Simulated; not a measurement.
**Ta$_{2}$H (C222) under several functionals**

Plane-wave DFT with scalar-relativistic PAW potentials. The same structure was relaxed (cell and atoms, symmetry kept) in separate runs at each level. Whether it is the stable form of this composition wasn't checked. No spin polarisation.

| level | cutoff (eV) | k mesh | V (Å³/atom) | a (Å) | b (Å) | c (Å) |
| --- | --- | --- | --- | --- | --- | --- |
| LDA | 420 | 16×16×10 | 12.391 | 3.345 | 4.700 | 4.730 |
| PBEsol | 420 | 16×16×10 | 12.664 | 3.375 | 4.731 | 4.758 |
| PBE | 420 | 16×16×10 | 13.062 | 3.424 | 4.771 | 4.798 |

Question: Where does PBE+D3(BJ) (420 eV, k mesh 16×16×10) fall?

Answer: V (Å³/atom) 12.679, a (Å) 3.379, b (Å) 4.731, c (Å) 4.758. Its volume is between those of PBEsol and PBE. The usual order of volumes, LDA < PBEsol < PBE, holds here (12.391, 12.664, 13.062 Å³/atom). As a rule LDA overbinds; PBEsol, built on the gradient expansion of slowly varying densities, lies between LDA and PBE; PBE's stronger gradient term for exchange weakens bonds. Adding D3 to PBE changes the volume by -2.9 %; the term is attractive, so it pulls cells in. In metals the pairwise form ignores screening by the conduction electrons and often pulls in too far.

Spin–orbit coupling is left out, which can shift energies with elements as heavy as these.

Wall times with 3 atoms in the input: PBE cell relaxation, 2.1 min on 2 threads; PBE+D3(BJ) cell relaxation, 3.6 min on one thread; LDA cell relaxation, 4.2 min on one thread; PBEsol cell relaxation, 5.6 min on one thread. They ran on Arm Neoverse V1 (where recorded). Each time covers all that its run computed. Some hosts were shared, so the times are rough. The program was a development build.
